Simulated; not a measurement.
Crystal: CaNi2.

```
CELL_PARAMETERS angstrom
0.00000 3.56266 3.56266
3.56266 0.00000 3.56266
3.56266 3.56266 0.00000
ATOMIC_POSITIONS crystal
Ni 0.12500 0.12500 0.62500
Ni 0.12500 0.62500 0.12500
Ni 0.62500 0.12500 0.12500
Ni 0.12500 0.12500 0.12500
Ca 0.75000 0.75000 0.75000
Ca 0.50000 0.50000 0.50000
```

The cell is a database's computed one.

Base run:

- Program: an electronic-structure code
- Functional: LDA
- Potentials or basis: built-in PAW
- Cutoff: 420 eV
- Density cutoff: 1680 eV
- k mesh: 7 × 7 × 7
- Occupations: fermi-dirac, width 0.05 eV
- Spin: collinear spin, ferromagnetic start
- Starting moments: [1.0, 1.0, 1.0, 1.0, 0.0, 0.0] μB

Its results: band gap on the k mesh none (metal or under the smearing width); pressure -7.1 GPa; net moment 0.00 μB per cell.

The run is repeated on the same cell with these changes: functional from LDA to r2SCAN; cutoff from 420 eV to 500 eV; density cutoff from 1680 eV to 2000 eV. What comes out?

Band gap on the k mesh none (metal or under the smearing width); pressure -0.2 GPa; net moment 0.74 μB per cell; site moments Ni +0.24; Ca -0.03 μB.

Caveats: the PAW data sets come from PBE, with cores solved anew for the run's functional, which leaves a small shift of forces and pressure; the magnetic or orbital state may not be the lowest (some runs).

Not every run made on this cell is shown here.

Wall-clock times with 6 atoms in the input: LDA band structure, 77 s; r2SCAN band structure, 2.5 min. They ran on 2 threads of Intel Xeon at 2.5 GHz (Skylake/Cascade Lake). Launch command: `dft run input.yaml --threads 2 --pin off --max-ram 5632MiB --backend cpu --events-out ev --progress --plain --runs-dir out`. Each time covers all that its run computed. The hosts were shared, so the times are rough. The program was a development build.
